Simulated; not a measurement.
# YTl under strain

All numbers below come from DFT PBEsol, scalar-relativistic, plane waves, PAW. (420 eV cutoff, 14×14×14 k-mesh, Gaussian smearing of 0.10 eV, no spin polarisation)

Reference structure (relaxed):

```
Y Tl
1.0
     3.73583    0.00000    0.00000
     0.00000    3.73583    0.00000
     0.00000    0.00000    3.73583
Y Tl
1 1
Direct
  0.50000 0.50000 0.50000
  0.00000 0.00000 0.00000
```

Deformation: all cell vectors scaled alike, the atoms relaxed, all within the symmetry that the strain leaves. Energies are extrapolated to zero smearing.

Spin–orbit coupling is left out, which can shift energies with elements as heavy as these.

```csv
strain (%),ΔE (meV/atom),a (Å),b (Å),c (Å)
-6.0,205.6,3.512,3.512,3.512
-4.0,83.5,3.586,3.586,3.586
-2.0,18.6,3.661,3.661,3.661
+0.0,0.0,3.736,3.736,3.736
+2.0,17.9,3.811,3.811,3.811
+4.0,64.3,3.885,3.885,3.885
+6.0,134.4,3.960,3.960,3.960
```

(1) What stiffness (1/V) d²E/dε² at zero strain does a cubic fit over all points give?

Answers

(1) A cubic fit gives (1/V) d²E/dε² = 582 GPa at zero strain (nine times the bulk modulus at fixed shape).

Time and hardware: 7 of the runs behind this (PBEsol single point; inputs of 2 atoms) took 3 to 6.3 s of wall time each (median 4.2 s), on one thread of Arm Neoverse V1 or Arm Neoverse V2. The hosts were shared, so the times are rough. The program was a development build.
